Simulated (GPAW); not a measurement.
# Te (P3_121) in GPAW: settings compared

Aim: see how the results for Te move with the level of theory and the settings. Levels: BLYP+D3(BJ), BLYP+D4, PBE, LDA. Tasks: relaxation of cell and atoms, single point.

Everything below comes from runs of GPAW 26.7.0. Logs are shortened: lines on timing, memory, paths and dates and some standing lists are left out, and cuts for length are marked. The log counts tension as positive stress, the text compression.

## Step 1: The crystal as given

The structure is trigonal, space group P3_121 (No. 152). The conventional cell has a = 4.454 Å, b = 4.454 Å, c = 5.924 Å, α = 90.00°, β = 90.00°, γ = 120.00°. Te (site symmetry 2) is surrounded by 2 Te at 2.86 Å.

## Step 2: Relaxation of cell and atoms, BLYP+D3(BJ), target pressure 10 GPa, at which the enthalpy is minimised

run.py

```python
from ase.calculators.mixing import SumCalculator
from ase.filters import FrechetCellFilter
from ase.io import read, write
from ase.optimize import BFGS
from ase.units import GPa
from dftd3.ase import DFTD3
from gpaw import GPAW, PW, setup_paths

setup_paths.insert(0, '.')

atoms = read('POSCAR')

calc = GPAW(mode=PW(600),
            xc='BLYP',
            kpts={'size': (7, 7, 5), 'gamma': True},
            occupations={'name': 'fermi-dirac', 'width': 0.05},
            nbands=19,
            convergence={'density': 1e-05, 'forces': 0.0001},
            eigensolver='davidson',
            maxiter=150,
            txt='gpaw.txt')
atoms.calc = SumCalculator([calc, DFTD3(method='blyp', damping='d3bj')])
opt = BFGS(FrechetCellFilter(atoms, scalar_pressure=10 * GPa), trajectory='relax.traj', logfile='-')
done = opt.run(fmax=0.05, steps=40)
calc.write('gs.gpw')
write('result.traj', atoms)
print('Converged:', done)
print('Cell:', atoms.cell.cellpar().round(4))
print('Volume:', round(atoms.get_volume(), 4))
print(atoms.get_scaled_positions().round(5))
```

POSCAR

```
Te
1.0
    4.4540000000      0.0000000000      0.0000000000
   -2.2270000000      3.8572771485      0.0000000000
    0.0000000000      0.0000000000      5.9240000000
Te
3
Direct
    0.7310000000      0.7310000000      0.0000000000
    0.0000000000      0.2690000000      0.6666666667
    0.2690000000      0.0000000000      0.3333333333
```

Potentials or basis: PAW data sets generated in the run's folder for this functional, pw.

Command:

```sh
$ gpaw-setup -f BLYP Te
$ OMP_NUM_THREADS=1 python run.py
```

gpaw.txt:

```text
__  _  _
 | _ |_)|_||  |
 |__||  | ||/\| - 26.7.0

Input parameters:
  mode=PW(ecut=600.0),
  convergence={'density': 1e-05, 'forces': 0.0001},
  eigensolver=Davidson(niter=2),
  kpts=MonkhorstPack(size=(7, 7, 5), gamma=True),
  maxiter=150,
  nbands=19,
  occupations=Occupations(name='fermi-dirac', width=0.05),
  xc=XC(name='BLYP')

Diagonalizing LCAO Hamiltonian
Converting LCAO to pw mode

        Te

           Te
              Te

Atoms  # Å, Bohr magnetons
|   | symbol |         x |        y |        z |    initial magnetic moments |
|---|--------|-----------|----------|----------|-----------------------------|
| 0 |     Te |  1.627937 | 2.819670 | 0.000000 | ( 0.0000,  0.0000,  0.0000) |
| 1 |     Te | -0.599063 | 1.037608 | 3.949333 | ( 0.0000,  0.0000,  0.0000) |
| 2 |     Te |  1.198126 | 0.000000 | 1.974667 | ( 0.0000,  0.0000,  0.0000) |

Unit cell  # Å
| periodic |         x |        y |        z |  lengths |     angles |
|----------|-----------|----------|----------|----------|------------|
|      yes |  4.454000 | 0.000000 | 0.000000 | 4.454000 |  90.000000 |
|      yes | -2.227000 | 3.857277 | 0.000000 | 4.454000 |  90.000000 |
|      yes |  0.000000 | 0.000000 | 5.924000 | 5.924000 | 120.000000 |

Number of symmetries: 2
Symmetry operations  # r_c * U_cc + t_c -> r_c
|   | kind |            matrix            |
|---|------|------------------------------|
| 0 |  E   |  1, 0, 0,  0, 1, 0,  0, 0, 1 |
| 1 |  C2  |  0, 1, 0,  1, 0, 0,  0, 0,-1 |

BZ-sampling:
  Number of BZ points: 245
  Number of IBZ points: 72

  Monkhorst-Pack size: [7, 7, 5]
  Monkhorst-Pack shift: [0, 0, 0]

K-points  # in reciprocal-cell coordinates
|     |                                coordinates |     weight |
|-----|--------------------------------------------|------------|
|   0 | (  0.00000000,   0.00000000,   0.00000000) | 0.00408163 |
|   1 | (  0.00000000,   0.00000000,   0.20000000) | 0.00816327 |
|   2 | (  0.00000000,   0.00000000,   0.40000000) | 0.00816327 |
|   3 | (  0.14285714,  -0.14285714,  -0.40000000) | 0.00816327 |
|   4 | (  0.14285714,  -0.14285714,  -0.20000000) | 0.00816327 |
|   5 | (  0.14285714,  -0.14285714,   0.00000000) | 0.00816327 |
|   6 | (  0.14285714,  -0.14285714,   0.20000000) | 0.00816327 |
|   7 | (  0.14285714,  -0.14285714,   0.40000000) | 0.00816327 |
|   8 | (  0.14285714,   0.00000000,  -0.40000000) | 0.01632653 |
|   9 | (  0.14285714,   0.00000000,  -0.20000000) | 0.01632653 |
| ... |                                            |            |
|  71 | (  0.42857143,   0.42857143,   0.40000000) | 0.01632653 |

Plane wave coefficients: 3412
Cutoff: 600.0 eV

Spin-components: 1 (collinear spins)
Bands:           19
Projectors:      15
Spin-degeneracy: 2
Datatype:        complex128

Parallelization:
  kpt:    1
  domain: 1
  band:   1
[... 42 lines left out ...]
density mixing:
  MSR1-Mixer
  Pratt-step length: 0.05
  Maximum mixing coefficient: 0.75
  Old densities: 10
  SVD Regularization: 0.005
  Good broyden scale: 1.0
  Trust region scale: 1.0
  Backstep threshold: 4.0
  History deletion threshold: 6.0
  Fourier metric: weight=20.0, sigma=0.015

occupation numbers:
  Fermi-Dirac:
    width: 0.0500  # eV

poisson solver:
  ecut: 4800.0  # eV

xc functional:
  name: BLYP with 2 nearest neighbor stencil

convergence criteria:
- Maximum integral of absolute [dens]ity change: 1e-05 electrons / valence electron
- Maximum change in the atomic [forces] across last 2 cycles: 0.0001 eV/Ang OR
Maximum error relative to the maximum force is below inf
- Maximum [total energy] change in last 3 cyles: 0.0005 eV / valence electron
- Maximum integral of absolute [eigenst]ate change: 4e-08 eV^2 / valence electron
maximum number of iterations: 150

SCF iterations
|iter     | |      energy | eigst |  dens |force |
|---------|-|-------------|-------|-------|------|
|iter:   1| |   -7.673525 | -0.25 |       |      |
|iter:   2| |   -7.684086 | -2.00 | -1.20 |      |
|iter:   3| |   -7.667427 | -2.81 | -1.23 |      |
|iter:   4| |   -7.667222 | -3.51 | -1.75 |      |
|iter:   5| |   -7.667465c| -4.55 | -2.55 |      |
|iter:   6| |   -7.667485c| -5.47 | -3.18 |      |
|iter:   7| |   -7.667486c| -6.33 | -3.88 |      |
|iter:   8| |   -7.667486c| -7.09 | -4.06 |      |
|iter:   9| |   -7.667486c| -7.78c| -4.60 |      |
|iter:  10| |   -7.667486c| -8.44c| -5.15c|      |
|iter:  11| |   -7.667486c| -9.18c| -6.02c|-4.83c|

Converged in 11 steps
Energy contributions relative to reference atoms: (reference = -554425.526254)

Energy contributions:
  Kinetic:          29.497750
  Coulomb:         -28.205591
  Zero:              0.411292
  External:          0.000000
  Xc:               -9.370900
  Entropy:          -0.000075
  Spinorbit:         0.000000
  ----------------------------
  Free energy:      -7.667523
  Extrapolated:     -7.667486

dipole moment: (-9.557887, -16.554746, -25.424751)  # |e|*Ang

Fermi level: 6.307
Eigenvalues  # (at kpt = [0.000, 0.000, 0.000])
| band index |      eig [eV] | occ [0-2] |
|------------|---------------|-----------|
|          0 |        -7.493 |     2.000 |
|          1 |        -4.245 |     2.000 |
|          2 |        -4.245 |     2.000 |
|          3 |         3.082 |     2.000 |
|          4 |         3.375 |     2.000 |
|          5 |         3.375 |     2.000 |
[... 9 lines left out ...]
|         15 |        12.679 |     0.000 |
|         16 |        12.679 |     0.000 |
|        ... |               |           |
|         18 |        13.001 |     0.000 |
[... 1206 lines left out ...]
occupation numbers:
  Fermi-Dirac:
    width: 0.0500  # eV

poisson solver:
  ecut: 4800.0  # eV

xc functional:
  name: BLYP with 2 nearest neighbor stencil

convergence criteria:
- Maximum integral of absolute [dens]ity change: 1e-05 electrons / valence electron
- Maximum change in the atomic [forces] across last 2 cycles: 0.0001 eV/Ang OR
Maximum error relative to the maximum force is below inf
- Maximum [total energy] change in last 3 cyles: 0.0005 eV / valence electron
- Maximum integral of absolute [eigenst]ate change: 4e-08 eV^2 / valence electron
maximum number of iterations: 150

SCF iterations
|iter     | |      energy | eigst |  dens |force |
|---------|-|-------------|-------|-------|------|
|iter:   1| |   -6.948618 |       |       |      |
|iter:   2| |   -6.885112 | -3.00 | -1.11 |      |
|iter:   3| |   -6.560563 | -2.23 | -1.15 |      |
|iter:   4| |   -6.558109 | -3.85 | -2.16 |      |
|iter:   5| |   -6.557537c| -4.36 | -2.48 |      |
|iter:   6| |   -6.557538c| -5.40 | -3.29 |      |
|iter:   7| |   -6.557540c| -6.21 | -3.78 |      |
|iter:   8| |   -6.557540c| -7.23 | -4.57 |      |
|iter:   9| |   -6.557540c| -8.15c| -5.19c|      |
|iter:  10| |   -6.557540c| -9.10c| -5.73c|-3.62 |
|iter:  11| |   -6.557540c|-10.03c| -5.87c|-3.84 |
|iter:  12| |   -6.557540c|-10.91c| -6.57c|-5.50c|

Converged in 12 steps
Energy contributions relative to reference atoms: (reference = -554425.526254)

Energy contributions:
  Kinetic:          58.730139
  Coulomb:         -51.984819
  Zero:              0.336191
  External:          0.000000
  Xc:              -13.637243
  Entropy:          -0.003616
  Spinorbit:         0.000000
  ----------------------------
  Free energy:      -6.559348
  Extrapolated:     -6.557540

dipole moment: (8.731494, 15.123446, -24.735336)  # |e|*Ang

Fermi level: 8.991
Eigenvalues  # (at kpt = [0.000, 0.000, 0.000])
| band index |      eig [eV] | occ [0-2] |
|------------|---------------|-----------|
|          0 |        -6.029 |     2.000 |
|          1 |        -2.099 |     2.000 |
|          2 |        -2.099 |     2.000 |
|          3 |         6.089 |     2.000 |
|          4 |         6.491 |     2.000 |
|          5 |         6.491 |     2.000 |
[... 9 lines left out ...]
|         15 |        15.291 |     0.000 |
|         16 |        15.571 |     0.000 |
|        ... |               |           |
|         18 |        15.996 |     0.000 |

No gap
No difference between direct/indirect transitions
[... 551 lines left out ...]
occupation numbers:
  Fermi-Dirac:
    width: 0.0500  # eV

poisson solver:
  ecut: 4800.0  # eV

xc functional:
  name: BLYP with 2 nearest neighbor stencil

convergence criteria:
- Maximum integral of absolute [dens]ity change: 1e-05 electrons / valence electron
- Maximum change in the atomic [forces] across last 2 cycles: 0.0001 eV/Ang OR
Maximum error relative to the maximum force is below inf
- Maximum [total energy] change in last 3 cyles: 0.0005 eV / valence electron
- Maximum integral of absolute [eigenst]ate change: 4e-08 eV^2 / valence electron
maximum number of iterations: 150

SCF iterations
|iter     | |      energy | eigst |  dens |force |
|---------|-|-------------|-------|-------|------|
|iter:   1| |   -6.504465 |       |       |      |
|iter:   2| |   -6.497769 | -3.86 | -1.58 |      |
|iter:   3| |   -6.462508 | -3.19 | -1.62 |      |
|iter:   4| |   -6.462331 | -4.94 | -2.54 |      |
|iter:   5| |   -6.462306c| -5.74 | -2.90 |      |
|iter:   6| |   -6.462304c| -6.79 | -3.79 |      |
|iter:   7| |   -6.462304c| -7.62c| -4.23 |      |
|iter:   8| |   -6.462304c| -8.35c| -4.39 |      |
|iter:   9| |   -6.462304c| -9.22c| -5.12c|      |
|iter:  10| |   -6.462304c|-10.03c| -5.69c|-3.73 |
|iter:  11| |   -6.462304c|-10.77c| -6.23c|-5.09c|

Converged in 11 steps
Energy contributions relative to reference atoms: (reference = -554425.526254)

Energy contributions:
  Kinetic:          58.507960
  Coulomb:         -51.630246
  Zero:              0.333002
  External:          0.000000
  Xc:              -13.668264
  Entropy:          -0.009511
  Spinorbit:         0.000000
  ----------------------------
  Free energy:      -6.467060
  Extrapolated:     -6.462304

dipole moment: (8.613429, 14.918955, -25.127613)  # |e|*Ang

Fermi level: 9.094
Eigenvalues  # (at kpt = [0.000, 0.000, 0.000])
| band index |      eig [eV] | occ [0-2] |
|------------|---------------|-----------|
|          0 |        -5.926 |     2.000 |
|          1 |        -2.058 |     2.000 |
|          2 |        -2.058 |     2.000 |
|          3 |         6.601 |     2.000 |
|          4 |         6.833 |     2.000 |
|          5 |         6.833 |     2.000 |
[... 9 lines left out ...]
|         15 |        15.559 |     0.000 |
|         16 |        15.799 |     0.000 |
|        ... |               |           |
|         18 |        15.899 |     0.000 |

Gap: 0.043 eV
Transition (v -> c):
  (s=0, k=5, n=8, [0.14, -0.14, 0.00]) -> (s=0, k=2, n=9, [0.00, 0.00, 0.40])
Direct/indirect transitions are different
Direct gap: 0.145 eV
Transition at: (s=0, k=2, n=8, [0.00, 0.00, 0.40])
[... 603 lines left out ...]
Fermi level: 9.165
Eigenvalues  # (at kpt = [0.000, 0.000, 0.000])
| band index |      eig [eV] | occ [0-2] |
|------------|---------------|-----------|
|          0 |        -5.809 |     2.000 |
|          1 |        -2.108 |     2.000 |
|          2 |        -2.108 |     2.000 |
|          3 |         7.269 |     2.000 |
|          4 |         7.345 |     2.000 |
|          5 |         7.345 |     2.000 |
[... 9 lines left out ...]
|         15 |        15.955 |     0.000 |
|         16 |        16.160 |     0.000 |
|        ... |               |           |
|         18 |        16.190 |     0.000 |

No gap
No difference between direct/indirect transitions

Stress tensor  # eV/Ang^3
|         x |         y |         z |
|-----------|-----------|-----------|
| -0.110182 |  0.000000 | -0.000000 |
|  0.000000 | -0.110182 |  0.000000 |
| -0.000000 |  0.000000 | -0.113652 |

Forces  # eV/Ang
|        x |        y |        z |
|----------|----------|----------|
|  0.00004 |  0.00007 |  0.00000 |  # Te   0
|  0.00004 | -0.00007 | -0.00000 |  # Te   1
| -0.00008 |  0.00000 |  0.00000 |  # Te   2

# Writing to gs.gpw (mode='')
```

It took 14 min on 1 thread of Arm Neoverse V1, shared host; peak memory 0.47 GiB.

What came out:

| Quantity | Value |
| --- | --- |
| Free energy | -10.2112 eV |
| Relaxed volume | 26.82 Å³/atom |
| Relaxed cell | a = 3.914 Å, b = 3.914 Å, c = 6.064 Å, α = 90.00°, β = 90.00°, γ = 120.00° |
| Space group after relaxing (to 0.05 Å) | P3_121 (No. 152) |
| Energy change on relaxing (the enthalpy is what falls) | +155.5 meV/atom |
| Ionic steps | 13 |
| Pressure after relaxing | 10.0 GPa |
| Band gap on the k mesh | none (metal or under the smearing width) |
| Dispersion energy per atom | -1.282 eV |

Step by step:
```csv
step,energy change (eV),largest force (eV/Å),pressure (GPa),volume (Å³)
1,0.0000,0.1960,-0.45,101.78
2,0.0037,0.3389,1.09,98.61
3,0.5173,1.0443,12.91,83.63
4,0.3737,0.8239,10.70,85.17
5,0.2603,0.4459,8.90,85.65
6,0.2780,0.1140,8.95,84.12
7,0.3566,0.0072,9.90,82.49
8,0.3862,0.0385,10.17,81.96
9,0.3993,0.0524,10.16,81.73
10,0.4095,0.0514,10.03,81.55
11,0.4560,0.0016,10.05,80.67
12,0.6598,0.3486,10.45,78.46
13,0.4664,0.0010,10.04,80.47
```

Final structure:
```
CELL_PARAMETERS angstrom
3.91442 0.00000 0.00001
-1.95721 3.38998 -0.00001
0.00001 0.00000 6.06378
ATOMIC_POSITIONS crystal
Te 0.66151 0.66151 0.00000
Te 0.00000 0.33849 0.66667
Te 0.33849 0.00000 0.33333
```

Caveat: the real-space grid changes only in steps as the cell moves; the volume moved by over 15 % at a fixed basis, so the end points are rough; pairwise dispersion overbinds metals, which lowers pressure and volume.

## Step 3: Relaxation of cell and atoms, BLYP+D4

run.py: that of step 2 with these lines changed.

```diff
@@ -4,4 +4,3 @@
 from ase.optimize import BFGS
-from ase.units import GPa
-from dftd3.ase import DFTD3
+from dftd4.ase import DFTD4
 from gpaw import GPAW, PW, setup_paths
@@ -10,3 +9,3 @@
 
-atoms = read('POSCAR')
+atoms = read('Te.xyz')
 
@@ -21,5 +20,5 @@
             txt='gpaw.txt')
-atoms.calc = SumCalculator([calc, DFTD3(method='blyp', damping='d3bj')])
-opt = BFGS(FrechetCellFilter(atoms, scalar_pressure=10 * GPa), trajectory='relax.traj', logfile='-')
-done = opt.run(fmax=0.05, steps=40)
+atoms.calc = SumCalculator([calc, DFTD4(method='blyp')])
+opt = BFGS(FrechetCellFilter(atoms), trajectory='relax.traj', logfile='-')
+done = opt.run(fmax=0.05, steps=100)
 calc.write('gs.gpw')
```

Te.xyz

```xyz
3
Lattice="4.4540000000 0.0000000000 0.0000000000 -2.2270000000 3.8572771485 0.0000000000 0.0000000000 0.0000000000 5.9240000000" Properties=species:S:1:pos:R:3 pbc="T T T"
Te     1.6279370000      2.8196695956      0.0000000000
Te    -0.5990630000      1.0376075529      3.9493333335
Te     1.1981260000      0.0000000000      1.9746666665
```

Potentials or basis: PAW data sets generated in the run's folder for this functional, pw.

Command:

```sh
$ gpaw-setup -f BLYP Te
$ OMP_NUM_THREADS=1 python run.py
```

Wall time 8 min (1 thread of Arm Neoverse V1, shared host); peak memory 0.37 GiB.

The run converged. Its results:

```
Free energy                            : -10.3627 eV
Relaxed volume                         : 33.36 Å³/atom
Relaxed cell                           : a = 4.414 Å, b = 4.414 Å, c = 5.931 Å, α = 90.00°, β = 90.00°, γ = 120.00°
Space group after relaxing (to 0.05 Å) : P3_121 (No. 152)
Energy gained by relaxing              : 4.2 meV/atom
Ionic steps                            : 7
Pressure after relaxing                : -0.1 GPa
Largest force after relaxing           : 0.025 eV/Å
Band gap on the k mesh                 : 0.47 eV, indirect (least direct gap 0.71 eV)
Dispersion energy per atom             : -0.911 eV
```

Forces on the atoms (eV/Å):
```
Te   0.012  0.022  0.000
Te   0.012 -0.022  0.000
Te  -0.025  0.000  0.000
```

Stress tensor (GPa, compression positive):
```
-0.16  0.00  0.00
 0.00 -0.16  0.00
 0.00  0.00  0.01
```

The path:
```tsv
step	energy change (eV)	largest force (eV/Å)	pressure (GPa)	volume (Å³)
1	0.0000	0.1948	0.26	101.78
2	-0.0017	0.1727	0.15	101.86
3	-0.0078	0.0413	-0.48	102.23
4	-0.0085	0.0216	-0.53	102.14
5	-0.0106	0.0218	-0.53	101.49
6	-0.0120	0.0359	-0.34	100.67
7	-0.0126	0.0249	-0.10	100.09
```

Final structure:
```
CELL_PARAMETERS angstrom
4.41424 0.00000 0.00000
-2.20712 3.82285 0.00000
0.00000 0.00000 5.93135
ATOMIC_POSITIONS crystal
Te 0.71939 0.71939 0.00000
Te 0.00000 0.28061 0.66667
Te 0.28061 0.00000 0.33333
```

Levels at points of the mesh, in eV from the valence-band top:
```
           k point  band 7  band 8  band 9  band 10  band 11  band 12
(0.00, 0.00, 0.00)   -1.56   -1.56   -0.91     1.11     1.11     1.71
```

Caveat: the real-space grid changes only in steps as the cell moves; spin-orbit coupling is left out, which moves the levels of the heavy elements; an odd mesh through Γ misses points on the zone boundary, where band edges often lie.

(Part 1 of 2 ends here.)
